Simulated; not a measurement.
**Spin spirals in MnNi3 (Pm-3m)**

Geometry: a structure as deposited in COD; nothing is relaxed.

Functional, mesh and filling: PBE, 8×8×8 k mesh, Fermi–Dirac smearing of 0.03 eV. PAW means the program on its default frozen-core files; LAPW is all-electron LAPW. Site moments are integrated in spheres about the atoms, whose radii differ between the methods.

Input of the first run:

```yaml
crystal:
  lattice:
    - [3.593, 0.0, 0.0]
    - [0.0, 3.593, 0.0]
    - [0.0, 0.0, 3.593]
  atoms:
    - { symbol: Mn, position: [0.0, 0.0, 0.0], spin: 3.3, spin_axis: [1.0, 0.0, 0.0] }
    - { symbol: Ni, position: [0.0, 0.5, 0.5], spin: 0.6, spin_axis: [1.0, 0.0, 0.0] }
    - { symbol: Ni, position: [0.5, 0.0, 0.5], spin: 0.6, spin_axis: [1.0, 0.0, 0.0] }
    - { symbol: Ni, position: [0.5, 0.5, 0.0], spin: 0.6, spin_axis: [1.0, 0.0, 0.0] }
magnetization:
  noncollinear: true
  spin_spiral: { q: [0.0, 0.0, 0.0] }
kpoints:
  mp_grid: { grid: [8, 8, 8] }
scf:
  occupations: { method: fermi_dirac, width: 0.03 }
  lower_state_search: "off"
hamiltonian:
  xc: pbe
  pseudopotentials: { kind: paw }
output:
  eigenvalues: false
```

Command: `dft run input.yaml --threads 2 --pin off --max-ram 6144MiB --backend cpu --events-out ev --progress --plain --runs-dir out`

The input for «spiral at 1 of the way from Γ to X» by LAPW differs from it in these lines, output keys apart:

```diff
-  spin_spiral: { q: [0.0, 0.0, 0.0] }
+  spin_spiral: { q: [0.0, 0.5, 0.0] }
-  pseudopotentials: { kind: paw }
+  pseudopotentials: { kind: all_electron, lapw: { basis_error: 0.001 } }
```

Flat spirals without spin–orbit coupling: moments start in the xy plane and turn about z by q·R from cell to cell, and their directions inside a cell are free. q runs from Γ to X = (0.000, 0.500, 0.000) in reciprocal cell vectors. Energies count from each method's run at q = 0. Each q is a vector of the k mesh, and the mesh is shifted by q/2 where needed, so that both spin components are sampled on the same points as at q = 0. In the program a GGA is taken by the program's default for non-collinear spins.

Q: Where along the line is the energy lowest?

A: q = 0 is the lowest point of the line, so the state at q = 0 is stable against these spirals.
```json
{"fraction of Γ–X": "0.000", "|q| (1/Å)": "0.000", "ΔF PAW (meV/cell)": "0.0", "ΔF LAPW (meV/cell)": "0.0", "largest moment, PAW (μB)": "3.26"}
{"fraction of Γ–X": "0.250", "|q| (1/Å)": "0.219", "ΔF PAW (meV/cell)": "+29.4", "ΔF LAPW (meV/cell)": "+29.8", "largest moment, PAW (μB)": "3.26"}
{"fraction of Γ–X": "0.500", "|q| (1/Å)": "0.437", "ΔF PAW (meV/cell)": "+87.6", "ΔF LAPW (meV/cell)": "–", "largest moment, PAW (μB)": "3.26"}
{"fraction of Γ–X": "0.750", "|q| (1/Å)": "0.656", "ΔF PAW (meV/cell)": "+153.4", "ΔF LAPW (meV/cell)": "–", "largest moment, PAW (μB)": "3.24"}
{"fraction of Γ–X": "1.000", "|q| (1/Å)": "0.874", "ΔF PAW (meV/cell)": "+196.0", "ΔF LAPW (meV/cell)": "+199.2", "largest moment, PAW (μB)": "3.22"}
```

The runs typed with the search for lower states off end where their start leads. These are results for the start and cell typed. The real compound can order otherwise, in a larger cell, or not at all, since semilocal functionals without spin fluctuations often overstate magnetism; near a collapse of the moment, mesh and smearing move it by tens of per cent.

Timing: 8 timed runs behind this (inputs of 4 atoms) took 15 s to 6 min of wall time each (median 48 s), on 2 threads of Intel Xeon 6975P-C (Granite Rapids). The hosts were shared with other jobs. The program was a development build.
